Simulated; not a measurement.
Density of states of TlI (Pm-3m, a = 4.196 Å, b = 4.196 Å, c = 4.196 Å, α = 90.00°, β = 90.00°, γ = 90.00°), in states per eV and primitive cell, averaged over bins of 0.4 eV. Computed with DFT PBE+D3(BJ), scalar-relativistic, plane waves, PAW.

Plane waves to 420 eV, a k mesh through Γ of 6×6×6 on the computed 2-atom cell and Gaussian smearing (0.02 eV); no spin polarisation.

The cell is relaxed at this level. The states (both spins) are summed by tetrahedra on a 9×9×9 mesh at the self-consistent density. Energies are bin centres; the table starts no lower than −8 eV and ends at 6 eV, or lower where the solved bands end.

The gap is 1.61 eV at this level, with the zero inside it.

```csv
E − E_F (eV),total,I 5p,Tl 6p,Tl 6s,I 5s
-6.25,0.51,0.14,0.02,0.35,0.01
-5.85,2.26,0.44,0.12,1.63,0.07
-5.45,1.32,0.20,0.10,0.99,0.03
-5.05,0.63,0.06,0.05,0.51,0.00
-4.65,0.25,0.01,0.02,0.21,0.00
-4.25,0.03,0.00,0.00,0.03,0.00
-3.85,0.00,0.00,0.00,0.00,0.00
-3.45,0.51,0.36,0.15,0.01,0.00
-3.05,1.86,1.36,0.42,0.06,0.01
-2.65,2.58,1.92,0.46,0.16,0.02
-2.25,2.26,1.77,0.27,0.18,0.01
-1.85,2.67,2.21,0.22,0.20,0.01
-1.45,2.92,2.61,0.12,0.16,0.01
-1.05,2.21,1.86,0.05,0.29,0.00
-0.65,0.00,0.00,0.00,0.00,0.00
-0.25,0.00,0.00,0.00,0.00,0.00
0.15,0.00,0.00,0.00,0.00,0.00
0.55,0.00,0.00,0.00,0.00,0.00
0.95,0.07,0.00,0.07,0.00,0.00
1.35,0.35,0.02,0.31,0.00,0.00
1.75,0.66,0.06,0.54,0.01,0.02
2.15,1.30,0.15,1.02,0.01,0.05
2.55,2.27,0.32,1.69,0.03,0.09
2.95,1.76,0.29,1.28,0.03,0.05
3.35,1.43,0.23,1.07,0.02,0.02
3.75,1.66,0.26,1.26,0.01,0.01
4.15,1.69,0.20,1.34,0.02,0.01
4.55,2.95,0.26,2.44,0.02,0.01
4.95,0.78,0.06,0.61,0.00,0.00
5.35,0.17,0.01,0.10,0.00,0.00
5.75,0.38,0.00,0.05,0.00,0.00
```

The columns after the total are the Löwdin projections on the occupied valence shells of the potentials. The rest of the total lies in shells that are empty in the free atom, which aren't projected, and between the atoms.

Spin-orbit coupling is left out, which matters for the bands of heavy elements.

Wall-clock times: PBE+D3(BJ) single point (2 atoms), 14 s on one thread of Arm Neoverse V1; PBE+D3(BJ) cell relaxation (4 atoms), 3.9 min on one thread of Intel Xeon Platinum 8259CL (Skylake/Cascade Lake). Launch command: `dft run input.yaml --threads 1 --pin off --max-ram 2560MiB --backend cpu --events-out ev --progress --plain --runs-dir out`. Each time covers all that its run computed. The hosts were shared with other jobs. The program was a development build.
